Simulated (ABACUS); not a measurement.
# GaSb in ABACUS: the effect of exact exchange share

GaSb:

```
Sb Ga
1.0
     0.00000    3.05900    3.05900
     3.05900    0.00000    3.05900
     3.05900    3.05900    0.00000
Sb Ga
1 1
Direct
  0.75000 0.75000 0.75000
  0.00000 0.00000 0.00000
```

Alike in all runs:

```yaml
Program: ABACUS 3.10.1
Task: single point
Potentials_or_basis: SG15 ONCV 1.2 PBE
Cutoff: 1361 eV
Density_cutoff: 5442 eV
Basis: DZP LCAO (the cutoffs set its grid)
k_mesh: 4 × 4 × 4
Occupations: fermi-dirac, width 0.05 eV
Spin: no spin polarisation
```

```tsv
exact exchange share	functional	gap on the mesh (eV)
0	PBE	0.14
0.1	HSE-type (share 0.1, screening 0.11/bohr)	0.37
0.25	HSE-type (share 0.25, screening 0.11/bohr)	0.86
0.4	HSE-type (share 0.4, screening 0.11/bohr)	?
```

Q: What does the run with exact exchange share 0.4 give?

A: gap on the mesh 1.40 eV.

Worked out: A straight line through the other rows of the gap on the mesh, of slope 2.91 eV per unit of exact exchange share, extrapolates to 1.28 eV, against the run's 1.40.

Caveats: all runs use coarse meshes; the atomic orbitals were generated for these runs and aren't a published set; spin-orbit coupling is left out, which moves the levels of the heavy elements; the basis of atomic orbitals isn't converged, which shifts pressures, moduli and gaps; gaps of hybrids in this basis differ from plane-wave ones by up to 0.1 eV (some runs).

A k mesh can miss the band edges.

Wall-clock times with 2 atoms in the input: PBE single point, 3.3 s on 8 MPI ranks; HSE-type single point (3 runs), 1.7 to 2 min each on 8 threads. They ran on Intel Xeon 6975P-C (Granite Rapids). Launch command of the longest: `OMP_NUM_THREADS=8 abacus > log`. The times give a sense of scale, and aren't a controlled comparison. The hosts were shared with other jobs, which can slow a run.
